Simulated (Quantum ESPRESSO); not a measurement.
# NdH2 (Fm-3m) in Quantum ESPRESSO: equation of state

Aim: energy against volume of NdH2 in PBE, for its equilibrium volume and stiffness.

All numbers are computed with Quantum ESPRESSO 7.5; they aren't measurements. Logs are shortened: lines on timing, memory, paths and dates and some standing lists are left out, and cuts for length are marked.

### 1 The crystal as given

It takes space group Fm-3m (No. 225, cubic). The conventional cell has a = 5.470 Å, b = 5.470 Å, c = 5.470 Å, α = 90.00°, β = 90.00°, γ = 90.00°. Around Nd (site symmetry m-3m) lie 8 H at 2.37 Å. Around H (site symmetry -43m) lie 4 Nd at 2.37 Å.

### 2 Single point, PBE, collinear spin, ferromagnetic start, 12.82 Å³/atom

pw.in

```
&CONTROL
  calculation = 'scf'
  prefix = 'pwscf'
  outdir = './tmp'
  pseudo_dir = './pseudo'
  tprnfor = .true.
  tstress = .true.
  disk_io = 'nowf'
/
&SYSTEM
  ibrav = 0
  nat = 3
  ntyp = 2
  ecutwfc = 60
  ecutrho = 480
  nbnd = 17
  occupations = 'smearing'
  smearing = 'fd'
  degauss = 0.00367493
  nspin = 2
  starting_magnetization(1) = 0.2143
  starting_magnetization(2) = 0
/
&ELECTRONS
  conv_thr = 6d-10
  electron_maxstep = 120
  mixing_beta = 0.3
/
ATOMIC_SPECIES
Nd   144.2420 Nd.paw.z_14.atompaw.wentzcovitch.v1.2.upf
H      1.0080 H.pbe-rrkjus_psl.1.0.0.UPF
CELL_PARAMETERS angstrom
   0.0000000000    2.6791680073    2.6791680073
   2.6791680073    0.0000000000    2.6791680073
   2.6791680073    2.6791680073    0.0000000000
ATOMIC_POSITIONS crystal
Nd     0.0000000000    0.0000000000    0.0000000000
H      0.7500000000    0.7500000000    0.7500000000
H      0.2500000000    0.2500000000    0.2500000000
K_POINTS automatic
8 8 8 0 0 0
```

Potentials or basis: SSSP 1.3 efficiency PBE.

On the command line:

```console
$ OMP_NUM_THREADS=1 pw.x -in pw.in > pw.out
```

pw.out:

```text
This program is part of the open-source Quantum ESPRESSO suite
     for quantum simulation of materials; please cite
         "P. Giannozzi et al., J. Phys.:Condens. Matter 21 395502 (2009);
         "P. Giannozzi et al., J. Phys.:Condens. Matter 29 465901 (2017);
         "P. Giannozzi et al., J. Chem. Phys. 152 154105 (2020);
     in publications or presentations arising from this work. More details at

     file Nd.paw.z_14.atompaw.wentzcovitch.v1.2.upf: wavefunction(s)  6S 0P 5D 0D 0F renormalized
     Message from routine setup:
     using ibrav=0 with symmetry is DISCOURAGED, use correct ibrav instead

     G-vector sticks info
     --------------------
     sticks:   dense  smooth     PW     G-vecs:    dense   smooth      PW
     Sum        1675     847    253                45863    16361    2733

     Using Slab Decomposition

     bravais-lattice index     =            0
     lattice parameter (alat)  =       7.1600  a.u.
     unit-cell volume          =     259.5532 (a.u.)^3
     number of atoms/cell      =            3
     number of atomic types    =            2
     number of electrons       =        16.00
     number of Kohn-Sham states=           17
     kinetic-energy cutoff     =      60.0000  Ry
     charge density cutoff     =     480.0000  Ry
     scf convergence threshold =      6.0E-10
     mixing beta               =       0.3000
     number of iterations used =            8  plain     mixing
     Exchange-correlation= PBE
                           (   1   4   3   4   0   0   0)

     celldm(1)=   7.160013  celldm(2)=   0.000000  celldm(3)=   0.000000
     celldm(4)=   0.000000  celldm(5)=   0.000000  celldm(6)=   0.000000

     crystal axes: (cart. coord. in units of alat)
               a(1) = (   0.000000   0.707107   0.707107 )
               a(2) = (   0.707107   0.000000   0.707107 )
               a(3) = (   0.707107   0.707107   0.000000 )

     reciprocal axes: (cart. coord. in units 2 pi/alat)
               b(1) = ( -0.707107  0.707107  0.707107 )
               b(2) = (  0.707107 -0.707107  0.707107 )
               b(3) = (  0.707107  0.707107 -0.707107 )

     PseudoPot. # 1 for Nd read from file:
     Nd.paw.z_14.atompaw.wentzcovitch.v1.2.upf
     Pseudo is Projector augmented-wave + core cor, Zval = 14.0
     Generated using ATOMPAW code
     Shape of augmentation charge: BESSEL
     Using radial grid of 1105 points,  8 beta functions with:
                l(1) =   0
                l(2) =   0
                l(3) =   1
                l(4) =   1
                l(5) =   2
                l(6) =   2
                l(7) =   3
                l(8) =   3
     Q(r) pseudized with 0 coefficients

     PseudoPot. # 2 for H  read from file:
     H.pbe-rrkjus_psl.1.0.0.UPF
     Pseudo is Ultrasoft, Zval =  1.0
     Generated using "atomic" code by A. Dal Corso  v.5.1
     Using radial grid of  929 points,  2 beta functions with:
                l(1) =   0
                l(2) =   0
     Q(r) pseudized with 0 coefficients

     atomic species   valence    mass     pseudopotential
     Nd               14.00   144.24200     Nd( 1.00)
     H                 1.00     1.00800     H ( 1.00)

     Starting magnetic structure
     atomic species   magnetization
     Nd              0.214
     H               0.000

     48 Sym. Ops., with inversion, found

   Cartesian axes

     site n.     atom                  positions (alat units)
         1        Nd     tau(   1) = (   0.0000000   0.0000000   0.0000000  )
         2        H      tau(   2) = (   1.0606602   1.0606602   1.0606602  )
         3        H      tau(   3) = (   0.3535534   0.3535534   0.3535534  )

     number of k points=    29  Fermi-Dirac smearing, width (Ry)=  0.0037
                       cart. coord. in units 2pi/alat
        k(    1) = (   0.0000000   0.0000000   0.0000000), wk =   0.0019531
        k(    2) = (   0.0883883   0.0883883  -0.0883883), wk =   0.0156250
        k(    3) = (   0.1767767   0.1767767  -0.1767767), wk =   0.0156250
        k(    4) = (   0.2651650   0.2651650  -0.2651650), wk =   0.0156250
        k(    5) = (  -0.3535534  -0.3535534   0.3535534), wk =   0.0078125
        k(    6) = (   0.1767767   0.0000000   0.0000000), wk =   0.0117188
[... 21 lines left out ...]
        k(   28) = (  -0.7071068   0.1767767  -0.0000000), wk =   0.0234375
        k(   29) = (  -0.7071068   0.3535534   0.0000000), wk =   0.0117188

     Dense  grid:    45863 G-vectors     FFT dimensions: (  50,  50,  50)

     Smooth grid:    16361 G-vectors     FFT dimensions: (  36,  36,  36)

     Generating pointlists ...
     new r_m :   0.2526 (alat units)  1.8086 (a.u.) for type    1
     new r_m :   0.2526 (alat units)  1.8086 (a.u.) for type    2

     Initial potential from superposition of free atoms

     starting charge      15.9938, renormalised to      16.0000
     Starting wfcs are   34 randomized atomic wfcs

     Self-consistent Calculation

     iteration #  1     ecut=    60.00 Ry     beta= 0.30
     Davidson diagonalization with overlap
     ethr =  1.00E-02,  avg # of iterations =  2.1

     total energy              =    -539.79368835 Ry
     estimated scf accuracy    <       0.24064146 Ry
[... 154 lines left out ...]
     iteration # 17     ecut=    60.00 Ry     beta= 0.30
     Davidson diagonalization with overlap
     ethr =  3.71E-11,  avg # of iterations =  2.2

     Magnetic moment per site  (integrated on atomic sphere of radius R)
     atom   1 (R=0.253)  charge=  9.4751  magn=  3.1014
     atom   2 (R=0.253)  charge=  1.4298  magn=  0.0096
     atom   3 (R=0.253)  charge=  1.4298  magn=  0.0096

     End of self-consistent calculation

 ------ SPIN UP ------------

          k = 0.0000 0.0000 0.0000 (  2085 PWs)   bands (ev):

   -26.6135  -7.3915  -7.3915  -7.3915   3.6608   8.4932  10.3774  10.3774
    10.3774  10.8794  10.8794  10.8794  11.9077  11.9077  11.9077  12.9879
    14.5220
[... 153 lines left out ...]
   -26.4928  -8.1084  -7.9832  -7.6228   6.6083   6.8866  10.0060  10.0636
    10.1503  10.1930  11.1123  11.1275  11.2332  11.4995  13.4301  15.1863
    16.7114

          k =-0.7071 0.1768-0.0000 (  2044 PWs)   bands (ev):

   -26.4833  -8.2776  -7.8123  -7.7155   6.0711   7.6961   9.0993  10.1358
    10.1488  10.1543  11.0925  11.0930  11.2760  11.4815  14.6416  16.5359
    16.8609

          k =-0.7071 0.3536 0.0000 (  2048 PWs)   bands (ev):

   -26.4832  -8.0526  -8.0526  -7.7234   6.8656   6.8656   9.7327  10.0293
    10.1502  10.1502  11.1497  11.1568  11.1568  11.4809  13.2975  16.5437
    17.5405

 ------ SPIN DOWN ----------

          k = 0.0000 0.0000 0.0000 (  2085 PWs)   bands (ev):

   -25.1018  -6.1841  -6.1841  -6.1841   4.0953   8.6517  12.4781  12.4781
    12.4781  12.5572  12.5572  12.5572  13.5861  13.5861  13.5861  14.0083
    15.3689
[... 153 lines left out ...]
   -24.9666  -6.9749  -6.8403  -6.4341   6.8686   7.1078  11.1176  12.6782
    12.7264  12.7497  12.7669  12.9697  13.1633  13.2098  14.6348  16.0285
    17.6120

          k =-0.7071 0.1768-0.0000 (  2044 PWs)   bands (ev):

   -24.9560  -7.1698  -6.6445  -6.5328   6.2582   7.9681  10.1315  12.7152
    12.7171  12.7372  12.9083  13.0608  13.1958  13.2339  15.7015  17.2970
    17.6391

          k =-0.7071 0.3536 0.0000 (  2048 PWs)   bands (ev):

   -24.9559  -6.9173  -6.9173  -6.5411   7.0955   7.0955  10.8179  12.6256
    12.7144  12.7648  12.7973  12.7973  13.2088  13.2088  14.6659  17.3061
    18.3629

     the Fermi energy is    10.6709 ev

!    total energy              =    -539.85905155 Ry
     estimated scf accuracy    <          2.7E-11 Ry
     smearing contrib. (-TS)   =      -0.00093242 Ry
     internal energy E=F+TS    =    -539.85811912 Ry

     The total energy is F=E-TS. E is the sum of the following terms:
     one-electron contribution =     -24.52419350 Ry
     hartree contribution      =      24.44503775 Ry
     xc contribution           =     -15.71584029 Ry
     ewald contribution        =     -94.30284469 Ry
     one-center paw contrib.   =    -429.76027839 Ry

     total magnetization       =     3.72 Bohr mag/cell
     absolute magnetization    =     3.79 Bohr mag/cell

     convergence has been achieved in  17 iterations

     Forces acting on atoms (cartesian axes, Ry/au):

     atom    1 type  1   force =    -0.00000000   -0.00000000    0.00000000
     atom    2 type  2   force =     0.00000000    0.00000000   -0.00000000
     atom    3 type  2   force =    -0.00000000   -0.00000000    0.00000000

     Total force =     0.000000     Total SCF correction =     0.000000

     Computing stress (Cartesian axis) and pressure

          total   stress  (Ry/bohr**3)                   (kbar)     P=       54.81
   0.00037259   0.00000000   0.00000000           54.81        0.00        0.00
   0.00000000   0.00037259  -0.00000000            0.00       54.81       -0.00
   0.00000000   0.00000000   0.00037259            0.00        0.00       54.81

=------------------------------------------------------------------------------=
   JOB DONE.
=------------------------------------------------------------------------------=
```

Wall time 2.1 min (1 thread of Arm Neoverse V1, shared host); peak memory 0.5 GiB.

Results:

```
Free energy                                           : -7345.1566 eV
Pressure                                              : 5.5 GPa
Band gap on the k mesh                                : none (metal or under the smearing width)
Net moment                                            : 3.72 μB per cell
Absolute moment                                       : 3.79 μB per cell
Site moments                                          : Nd +3.10; H +0.01 μB
Valence electrons inside the program's atomic spheres : Nd 9.48; H 1.43
```

Caveat: the magnetic or orbital state may not be the lowest; spin-orbit coupling is left out, which moves the levels of the heavy elements; without U or exact exchange the f levels are misplaced, which can close gaps and shift moments and volumes.

### 3 Single point, PBE, collinear spin, ferromagnetic start, 13.09 Å³/atom

pw.in: that of step 2 with these lines changed.

```diff
@@ -32,5 +32,5 @@
 CELL_PARAMETERS angstrom
-   0.0000000000    2.6791680073    2.6791680073
-   2.6791680073    0.0000000000    2.6791680073
-   2.6791680073    2.6791680073    0.0000000000
+   0.0000000000    2.6980360093    2.6980360093
+   2.6980360093    0.0000000000    2.6980360093
+   2.6980360093    2.6980360093    0.0000000000
 ATOMIC_POSITIONS crystal
```

Potentials or basis: SSSP 1.3 efficiency PBE.

On the command line:

```console
$ OMP_NUM_THREADS=1 pw.x -in pw.in > pw.out
```

Wall time 2.2 min (1 thread of Arm Neoverse V1, shared host); peak memory 0.52 GiB.

The run converged. Its results:

```
Free energy                                           : -7345.1807 eV
Pressure                                              : 3.9 GPa
Band gap on the k mesh                                : none (metal or under the smearing width)
Net moment                                            : 3.74 μB per cell
Absolute moment                                       : 3.81 μB per cell
Site moments                                          : Nd +3.12; H +0.01 μB
Valence electrons inside the program's atomic spheres : Nd 9.54; H 1.43
```

Caveat: the magnetic or orbital state may not be the lowest; spin-orbit coupling is left out, which moves the levels of the heavy elements; without U or exact exchange the f levels are misplaced, which can close gaps and shift moments and volumes.

### 4 Single point, PBE, collinear spin, ferromagnetic start, 13.37 Å³/atom

pw.in: that of step 3 with these lines changed.

```diff
@@ -32,5 +32,5 @@
 CELL_PARAMETERS angstrom
-   0.0000000000    2.6980360093    2.6980360093
-   2.6980360093    0.0000000000    2.6980360093
-   2.6980360093    2.6980360093    0.0000000000
+   0.0000000000    2.7166437422    2.7166437422
+   2.7166437422    0.0000000000    2.7166437422
+   2.7166437422    2.7166437422    0.0000000000
 ATOMIC_POSITIONS crystal
```

On the command line:

```console
$ OMP_NUM_THREADS=1 pw.x -in pw.in > pw.out
```

Run time: 2.1 min. Hardware: 1 thread of Arm Neoverse V1, shared host; peak memory 0.53 GiB.

It converged, with:

* Free energy: -7345.1974 eV
* Pressure: 2.6 GPa
* Band gap on the k mesh: none (metal or under the smearing width)
* Net moment: 3.75 μB per cell
* Absolute moment: 3.83 μB per cell
* Site moments: Nd +3.14; H +0.01 μB
* Valence electrons inside the program's atomic spheres: Nd 9.60; H 1.43

Caveat: the magnetic or orbital state may not be the lowest; spin-orbit coupling is left out, which moves the levels of the heavy elements; without U or exact exchange the f levels are misplaced, which can close gaps and shift moments and volumes.

### 5 Single point, PBE, collinear spin, ferromagnetic start, 13.64 Å³/atom

pw.in: that of step 4 with these lines changed.

```diff
@@ -32,5 +32,5 @@
 CELL_PARAMETERS angstrom
-   0.0000000000    2.7166437422    2.7166437422
-   2.7166437422    0.0000000000    2.7166437422
-   2.7166437422    2.7166437422    0.0000000000
+   0.0000000000    2.7350000000    2.7350000000
+   2.7350000000    0.0000000000    2.7350000000
+   2.7350000000    2.7350000000    0.0000000000
 ATOMIC_POSITIONS crystal
```

On the command line:

```console
$ OMP_NUM_THREADS=1 pw.x -in pw.in > pw.out
```

It took 2.2 min on 1 thread of Arm Neoverse V1, shared host; peak memory 0.54 GiB.

It converged, with:

```yaml
Free_energy: -7345.2073 eV
Pressure: 1.3 GPa
Band_gap_on_the_k_mesh: none (metal or under the smearing width)
Net_moment: 3.77 μB per cell
Absolute_moment: 3.84 μB per cell
Site_moments: Nd +3.15; H +0.01 μB
Valence_electrons_inside_the_program's_atomic_spheres: Nd 9.66; H 1.43
```

Caveat: the magnetic or orbital state may not be the lowest; spin-orbit coupling is left out, which moves the levels of the heavy elements; without U or exact exchange the f levels are misplaced, which can close gaps and shift moments and volumes.

### 6 Single point, PBE, collinear spin, ferromagnetic start, 13.91 Å³/atom

pw.in: that of step 5 with these lines changed.

```diff
@@ -32,5 +32,5 @@
 CELL_PARAMETERS angstrom
-   0.0000000000    2.7350000000    2.7350000000
-   2.7350000000    0.0000000000    2.7350000000
-   2.7350000000    2.7350000000    0.0000000000
+   0.0000000000    2.7531131106    2.7531131106
+   2.7531131106    0.0000000000    2.7531131106
+   2.7531131106    2.7531131106    0.0000000000
 ATOMIC_POSITIONS crystal
```

Potentials or basis: SSSP 1.3 efficiency PBE.

On the command line:

```console
$ OMP_NUM_THREADS=1 pw.x -in pw.in > pw.out
```

Wall time 2.1 min (1 thread of Arm Neoverse V1, shared host); peak memory 0.55 GiB.

It converged, with:

| Item | Value |
| --- | --- |
| Free energy | -7345.2110 eV |
| Pressure | 0.2 GPa |
| Band gap on the k mesh | none (metal or under the smearing width) |
| Net moment | 3.78 μB per cell |
| Absolute moment | 3.85 μB per cell |
| Site moments | Nd +3.17; H +0.01 μB |
| Valence electrons inside the program's atomic spheres | Nd 9.71; H 1.42 |

Caveat: the magnetic or orbital state may not be the lowest; spin-orbit coupling is left out, which moves the levels of the heavy elements; without U or exact exchange the f levels are misplaced, which can close gaps and shift moments and volumes.

### 7 Single point, PBE, collinear spin, ferromagnetic start, 14.18 Å³/atom

pw.in: that of step 6 with these lines changed.

```diff
@@ -32,5 +32,5 @@
 CELL_PARAMETERS angstrom
-   0.0000000000    2.7531131106    2.7531131106
-   2.7531131106    0.0000000000    2.7531131106
-   2.7531131106    2.7531131106    0.0000000000
+   0.0000000000    2.7709909694    2.7709909694
+   2.7709909694    0.0000000000    2.7709909694
+   2.7709909694    2.7709909694    0.0000000000
 ATOMIC_POSITIONS crystal
```

On the command line:

```console
$ OMP_NUM_THREADS=1 pw.x -in pw.in > pw.out
```

Wall time 2.3 min (1 thread of Arm Neoverse V1, shared host); peak memory 0.56 GiB.

The run converged. Its results:

```
Free energy                                           : -7345.2091 eV
Pressure                                              : -0.9 GPa
Band gap on the k mesh                                : none (metal or under the smearing width)
Net moment                                            : 3.79 μB per cell
Absolute moment                                       : 3.86 μB per cell
Site moments                                          : Nd +3.18; H +0.01 μB
Valence electrons inside the program's atomic spheres : Nd 9.77; H 1.42
```

Caveat: the magnetic or orbital state may not be the lowest; spin-orbit coupling is left out, which moves the levels of the heavy elements; without U or exact exchange the f levels are misplaced, which can close gaps and shift moments and volumes.

### 8 Single point, PBE, collinear spin, ferromagnetic start, 14.46 Å³/atom

pw.in: that of step 7 with these lines changed.

```diff
@@ -32,5 +32,5 @@
 CELL_PARAMETERS angstrom
-   0.0000000000    2.7709909694    2.7709909694
-   2.7709909694    0.0000000000    2.7709909694
-   2.7709909694    2.7709909694    0.0000000000
+   0.0000000000    2.7886410693    2.7886410693
+   2.7886410693    0.0000000000    2.7886410693
+   2.7886410693    2.7886410693    0.0000000000
 ATOMIC_POSITIONS crystal
```

On the command line:

```console
$ OMP_NUM_THREADS=1 pw.x -in pw.in > pw.out
```

Wall time 2.3 min (1 thread of Arm Neoverse V1, shared host); peak memory 0.58 GiB.

The run converged. Its results:

* Free energy: -7345.2022 eV
* Pressure: -1.8 GPa
* Band gap on the k mesh: none (metal or under the smearing width)
* Net moment: 3.80 μB per cell
* Absolute moment: 3.87 μB per cell
* Site moments: Nd +3.20; H +0.01 μB
* Valence electrons inside the program's atomic spheres: Nd 9.82; H 1.42

Caveat: the magnetic or orbital state may not be the lowest; spin-orbit coupling is left out, which moves the levels of the heavy elements; without U or exact exchange the f levels are misplaced, which can close gaps and shift moments and volumes.

### 9 Equation of state, PBE, collinear spin, ferromagnetic start

Potentials or basis: SSSP 1.3 efficiency PBE.

No new run: the results of the series are fitted here.

Results:

```
Equilibrium volume                      : 13.95 Å³/atom
Bulk modulus                            : 55 GPa
Pressure derivative of the bulk modulus : 3.8
```

Energy against volume, from the lowest point:
```csv
volume (Å³/atom),energy (meV/atom)
12.821,18.14
13.093,10.10
13.366,4.54
13.639,1.24
13.912,0.00
14.185,0.62
14.457,2.95
```

Caveat: the magnetic or orbital state may not be the lowest; spin-orbit coupling is left out, which moves the levels of the heavy elements; without U or exact exchange the f levels are misplaced, which can close gaps and shift moments and volumes. The state reached can hang on the start; a lower one may exist.
